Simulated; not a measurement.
**WC across functionals**

```xyz
2
Lattice="2.9005 0.0000 0.0000 -1.4503 2.5119 0.0000 0.0000 0.0000 2.8290" Properties=species:S:1:pos:R:3 pbc="T T T"
W     0.0000    0.0000    0.0000
C     1.4503    0.8373    1.4145
```

Atoms are numbered in the order listed.

The conventional cell has a = 2.901 Å, b = 2.901 Å, c = 2.829 Å, α = 90.00°, β = 90.00°, γ = 120.00°. W (atom 1) has 6 C at 2.19 Å as nearest neighbours. C (atom 2) is surrounded by 6 W at 2.19 Å.

The geometry is COD entry 2102244, unchecked; take it as a test cell.

No spin–orbit coupling, which matters for the heavy atoms here.

One fixed cell is solved with several functionals by all-electron LAPW, scalar-relativistically. A positive pressure means that the functional wants a larger cell.

Sampling and basis: a Γ-centred 14×14×13 k mesh, Fermi–Dirac smearing of 0.05 eV, basis error target 0.5 meV/atom, no spin polarisation.

(1) One of the runs gave P (GPa) = -7.11, lowest level at Γ above −25 eV, from the valence-band top or, without a gap, the Fermi level (eV) = -14.35. Which setting was it?
A. r²SCAN
B. PBE
C. PBEsol
D. LDA

Answers

(1) D. The full set:
| setting | P (GPa) | lowest level at Γ above −25 eV, from the valence-band top or, without a gap, the Fermi level (eV) |
| --- | --- | --- |
| PBE | 8.58 | -14.49 |
| LDA | -7.11 | -14.35 |
| PBEsol | -0.66 | -14.47 |
| r²SCAN | 4.42 | -15.28 |

Cost: 4 timed runs behind this (inputs of 2 atoms) took 80 s to 1.9 min of wall time each, on one thread (processor not recorded). The program was a development build.
